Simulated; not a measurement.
CuCl: frozen-core PAW against all-electron methods

```
CELL_PARAMETERS angstrom
3.91000 0.00000 0.00000
-1.95500 3.38616 0.00000
0.00000 0.00000 6.22740
ATOMIC_POSITIONS crystal
Cu 0.33333 0.66667 0.00000
Cu 0.66667 0.33333 0.50000
Cl 0.33333 0.66667 0.38500
Cl 0.66667 0.33333 0.88500
```

Atom numbers follow the list: Cu1, Cu2, Cl3, Cl4.

The geometry is COD entry 9008865, unchecked; take it as a test cell. The listed cell was then made from it by scaling, straining or moving an atom.

Methods: DFT, PBEsol, PAW with the program's default frozen-core files, scalar-relativistic; DFT, PBEsol, all-electron LAPW, scalar-relativistic.

For PAW: a Γ-centred 12×12×7 k mesh, Fermi–Dirac smearing of 0.03 eV, cutoff 420 eV, no spin polarisation; the PAW files were made with PBE, and the program remakes their frozen cores for this functional. LAPW targets a basis error of 1 meV/atom. The runs share mesh, smearing and spin set-up. Plane-wave (PAW) pressures include the program's estimate of the Pulay term.

Stress and pressure are positive in compression.

PAW results:

| quantity | PAW |
| --- | --- |
| pressure (GPa) | -5.05 |
| stress xx (GPa) | -5.42 |
| stress zz (GPa) | -4.31 |
| force on Cu1, z (eV/Å) | 0.032 |
| force on Cl3, z (eV/Å) | -0.032 |
| band gap (eV) | 0.384 |

What does full-potential LAPW give for the same quantities?


```json
{"quantity": "pressure (GPa)", "LAPW": "-5.03"}
{"quantity": "stress xx (GPa)", "LAPW": "-5.40"}
{"quantity": "stress zz (GPa)", "LAPW": "-4.29"}
{"quantity": "force on Cu1, z (eV/Å)", "LAPW": "0.032"}
{"quantity": "force on Cl3, z (eV/Å)", "LAPW": "-0.032"}
{"quantity": "band gap (eV)", "LAPW": "0.387"}
```

Of two timed runs behind this (inputs of 4 atoms), the shorter needed 15 s of wall time and the longer 1.7 min, on one thread of Intel Xeon Platinum 8488C (Sapphire Rapids). Launch command: `dft run input.yaml --threads 1 --pin off --max-ram 6144MiB --backend cpu --events-out ev --progress --plain --runs-dir out`. The hosts were shared, and the program was a development build.
